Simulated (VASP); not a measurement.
**From an unnamed-code input to VASP: CsCl (strained database structure)**

Unnamed-code input

```yaml
crystal:
  lattice:
    - [0.0, 3.465673541, 3.5020953324]
    - [3.465673541, 0.0, 3.5020953324]
    - [3.465673541, 3.465673541, 0.0]
  atoms:
    - { symbol: Cs, position: [0.0, 0.0, 0.0] }
    - { symbol: Cl, position: [0.5, 0.5, 0.5] }
kpoints:
  mp_grid: { grid: [6, 6, 6] }
  band_path:
    path:
      - [0.0, 0.0, 0.0]
      - [0.5, 0.0, 0.5]
      - [0.625, 0.25, 0.625]
      - [0.375, 0.375, 0.75]
      - [0.5, 0.5, 0.5]
      - [0.5, 0.25, 0.75]
      - [0.0, 0.5, 0.5]
    npoints: 1
hamiltonian:
  xc: r2scan
scf:
  occupations: { method: fixed }
  n_extra_bands: 4
output:
  forces: true
  stress: true
  eigenvalues: true
  write_density: true
  write_potential: true
  elf: true
  volumetric_format: npy
```

**Question.** Which VASP files do the same job?

**Answer.** 

INCAR

```
NELM = 120
ALGO = Normal
METAGGA = R2SCAN
IBRION = -1
ISMEAR = 0
PREC = Accurate
ISIF = 2
LASPH = .TRUE.
EDIFF = 1E-7
LWAVE = .FALSE.
SIGMA = 0.01
LCHARG = .FALSE.
LREAL = .FALSE.
NBANDS = 15
ENCUT = 520
NSW = 0
```

KPOINTS

```
KPOINTS created by Atomic Simulation Environment
0
Gamma
6 6 6
0 0 0
```

KPOINTS_OPT

```
special points
7
Reciprocal
0.0000000000 0.0000000000 0.0000000000 1
0.5000000000 0.0000000000 0.5000000000 1
0.6250000000 0.2500000000 0.6250000000 1
0.3750000000 0.3750000000 0.7500000000 1
0.5000000000 0.5000000000 0.5000000000 1
0.5000000000 0.2500000000 0.7500000000 1
0.0000000000 0.5000000000 0.5000000000 1
```

POSCAR

```
Cs Cl
 1.0000000000000000
     0.0000000000000000    3.4656735410000001    3.5020953324000001
     3.4656735410000001    0.0000000000000000    3.5020953324000001
     3.4656735410000001    3.4656735410000001    0.0000000000000000
 Cs  Cl
   1   1
Cartesian
  0.0000000000000000  0.0000000000000000  0.0000000000000000
  3.4656735409999997  3.4656735409999997  3.5020953324000001
```

VASP ran with the recommended PBE PAW datasets (16 valence electrons in the cell). Other inputs would serve too.

```csv
,unnamed code,VASP
gap between bands v and c,5.53 eV,5.52 eV
least direct gap,5.57 eV,5.55 eV
pressure,0.3 GPa,0.3 GPa
```

Each program uses its own PAW datasets. VASP's cell holds 16 valence electrons and the unnamed code's 16. The unnamed code's stress includes a Pulay correction; VASP's doesn't.

The r2SCAN single point behind this (2 atoms in its input) took 2.7 min of wall time on one MPI rank of Intel Xeon Platinum 8488C. Command: `mpirun -np 1 vasp_std`. The host was shared with other jobs.
